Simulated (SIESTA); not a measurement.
Cu2Se (Berzelianite) under changes of volume

One of the cells (16.930 Å³/atom); the others are scaled copies at fixed shape and fractional positions:

```xyz
3
Lattice="0.0000 2.9393 2.9393 2.9393 0.0000 2.9393 2.9393 2.9393 0.0000" Properties=species:S:1:pos:R:3 pbc="T T T"
Se    0.0000    0.0000    0.0000
Cu    2.9393    2.9393    2.9393
Cu    4.4090    4.4090    4.4090
```

| Quantity | Value |
| --- | --- |
| Program | SIESTA 5.4.2 |
| Functional | PBE |
| Potentials or basis | PseudoDojo 0.4 standard (PBE files) |
| Basis | DZP (energy shift 0.002 Ry) |
| Grid cutoff | 800 Ry |
| Energy shift | 0.002 Ry |
| k mesh | 8 × 8 × 8 |
| Occupations | fermi-dirac, width 0.05 eV |
| Spin | no spin polarisation |

```tsv
volume (Å³/atom)	energy over the lowest point (meV/atom)	pressure (GPa)
15.602	?	?
15.934	8.24	4.4
16.266	1.45	2.2
16.930	0.00	-1.5
17.262	4.87	-3.1
17.594	12.64	-4.3
```

**Question.** What does the run at 15.602 Å³/atom give?

**Answer.** Energy over the lowest point 19.95 meV/atom; pressure 7.1 GPa.

Worked out: A Birch-Murnaghan fit of order 3 (a polynomial in V^(-2/3)) to the other rows has its minimum at 16.65 Å³/atom with B0 = V·E''(V) = 91 GPa and B' = 4.0. It gives 19.78 meV/atom at 15.602 Å³/atom, against the run's 19.95, and -dE/dV = 6.8 GPa, against 7.1.

Energies are extrapolated to zero smearing.

Caveats: semicore shells carry a single zeta, which can move pressures by several GPa and volumes by a few percent; the basis of atomic orbitals isn't converged, which shifts pressures, moduli and gaps; the run has no spin polarisation.

Cost: 6 timed runs behind this (PBE single point; inputs of 3 atoms) needed 60 to 66 s of wall time each (median 62 s), on one thread of Arm Neoverse V1. Launch command of the longest: `siesta Cu2Se.fdf > Cu2Se.out 2>&1`. The hosts were shared, so the times are rough.
